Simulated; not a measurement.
Ti2Sn:

```
Sn Ti
1.0
     4.65300    0.00000    0.00000
    -2.32650    4.02962    0.00000
     0.00000    0.00000    5.70000
Sn Ti
2 4
Direct
  0.66667 0.33333 0.75000
  0.33333 0.66667 0.25000
  0.00000 0.00000 0.50000
  0.00000 0.00000 0.00000
  0.66667 0.33333 0.25000
  0.33333 0.66667 0.75000
```

- Program: an electronic-structure code
- Task: single point
- Functional: PBEsol
- Potentials or basis: built-in PAW
- Cutoff: 420 eV (not typed: the program's choice for these potentials)
- k mesh: 7 × 7 × 5
- Occupations: fermi-dirac, width 0.05 eV
- Spin: no spin polarisation

On this cell: pressure -0.5 GPa; largest force under 0.003 eV/Å.

The same run follows on a disturbed copy (atoms moved at random, drawn with an rms of 0.05 Å):

```
Sn Ti
1.0
     4.65300    0.00000    0.00000
    -2.32650    4.02962    0.00000
     0.00000    0.00000    5.70000
Sn Ti
2 4
Direct
  0.68036 0.34151 0.74617
  0.32458 0.65453 0.24852
  0.99853 0.99350 0.50057
  0.99851 0.98936 0.00024
  0.66683 0.32870 0.25423
  0.33838 0.67078 0.75160
```

Task: What changes?

Result: The energy moves by +5.7 meV/atom; pressure -0.4 GPa; largest force 0.645 eV/Å.

Forces in eV/Å, atoms in the order of the input:
```
Sn  -0.373 -0.415  0.322
Sn   0.318  0.324  0.088
Ti   0.038  0.059  0.006
Ti  -0.030  0.162  0.042
Ti  -0.206 -0.212 -0.301
Ti   0.253  0.083 -0.156
```

Stress tensor (GPa, compression positive):
```
 2.40  0.70  0.01
 0.70  1.56  0.00
 0.01  0.00 -5.03
```

Caveats: the PAW data sets come from PBE, with cores solved anew for the run's functional, which leaves a small shift of forces and pressure.

Time and hardware: of two timed runs behind this (PBEsol single point; inputs of 6 atoms), the shorter took 3.9 s of wall time and the longer 37 s, on one thread of Intel Xeon at 2.3 GHz. Launch command: `dft run input.yaml --threads 1 --pin off --max-ram 3584MiB --backend cpu --events-out ev --progress --plain --runs-dir out`. The hosts were shared with other jobs. The program was a development build.
